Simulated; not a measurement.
The system is Sn.

```
Sn
1.0
    -2.02919    2.02919    1.66076
     2.02919   -2.02919    1.66076
     2.02919    2.02919   -1.66076
Sn
1
Direct
  0.00000 0.00000 0.00000
```

This isn't the form of Sn at room conditions, which is tetragonal (white tin).

- Program: an electronic-structure code
- Task: relaxation of cell and atoms
- Functional: RPBE
- Dispersion: D3(BJ)
- Potentials or basis: built-in PAW
- Cutoff: 420 eV (not typed: the program's choice for these potentials)
- k mesh: 10 × 10 × 10
- Occupations: fermi-dirac, width 0.05 eV
- Spin: no spin polarisation

At the start: volume 27.35 Å³/atom.

**Question.** How do energy, volume and symmetry change on relaxing?

**Answer.** It ends after 8 steps and the volume is 20.68 Å³/atom (-24.4 %); space group I4/mmm (No. 139, to 0.05 Å).

The path:
```csv
step,energy change (eV),largest force (eV/Å),volume (Å³)
1,0.0000,0.0000,27.35
2,-0.3314,0.0000,23.63
3,-0.4530,0.0000,20.77
4,-0.4602,0.0000,20.62
5,-0.4605,0.0000,20.68
6,-0.4606,0.0000,20.68
7,-0.4606,0.0000,20.68
8,-0.4593,0.0000,20.68
```

Final structure:
```
CELL_PARAMETERS angstrom
-1.80124 1.80124 1.59377
1.80124 -1.80124 1.59377
1.80124 1.80124 -1.59377
ATOMIC_POSITIONS crystal
Sn 0.00000 0.00000 0.00000
```

Caveat: the volume moved by over 15 %; the plane-wave basis is chosen anew once the cell has moved, so the energies of steps on either side of that aren't comparable; pairwise dispersion overbinds metals, which lowers pressure and volume; the PAW data sets come from PBE, with cores solved anew for the run's functional, which leaves a small shift of forces and pressure.

Run time: the RPBE+D3(BJ) cell relaxation behind this needed 13 s of wall time on 2 threads of Arm Neoverse V1, with a peak memory of 0.33 GiB. Launch command: `dft run input.yaml --threads 2 --pin off --max-ram 5632MiB --backend cpu --events-out ev --progress --plain --runs-dir out`. The host was shared with other jobs. The program was a development build.
